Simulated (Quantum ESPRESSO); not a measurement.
ZrN in Quantum ESPRESSO: convergence with density cutoff

ZrN:

```
Zr N
1.0
     0.00000    2.30000    2.30000
     2.30000    0.00000    2.30000
     2.30000    2.30000    0.00000
Zr N
1 1
Direct
  0.54194 0.45454 0.48078
  0.01200 0.98258 0.01263
```

The cell isn't the ideal one: atoms moved at random, drawn with an rms of 0.15 Å.

* Program: Quantum ESPRESSO 7.5
* Task: single point
* Functional: PBEsol
* Potentials or basis: GBRV 1.5 PBEsol
* Cutoff: 612 eV
* Density cutoff: 2449 eV
* k mesh: 10 × 10 × 10
* Occupations: fermi-dirac, width 0.136 eV
* Spin: no spin polarisation

These are the settings of the first run; the series varies density cutoff, with any setting tied to it.

Hardware: 1 thread of Arm Neoverse V1 (shared host).

| density cutoff | energy less the tightest run, at zero smearing (meV/atom) | SCF cycles | CPU time (s) | peak memory (GiB) |
| --- | --- | --- | --- | --- |
| 180 Ry | 0.19 | 10 | 110 | 0.14 |
| 225 Ry | 0.16 | 10 | 110 | 0.15 |
| 270 Ry | 0.08 | 10 | 110 | 0.17 |
| 315 Ry | 0.06 | 10 | 110 | 0.18 |
| 360 Ry | 0.02 | 10 | 110 | 0.2 |
| 450 Ry | 0.01 | 10 | 120 | 0.22 |
| 540 Ry | 0.01 | 10 | 120 | 0.25 |
| 720 Ry | 0.00 | 10 | 120 | 0.33 |

Against the tightest run, the energy stays within 1 meV/atom from 180 Ry on. The tightest run that finished is the yardstick and may itself not be fully converged.
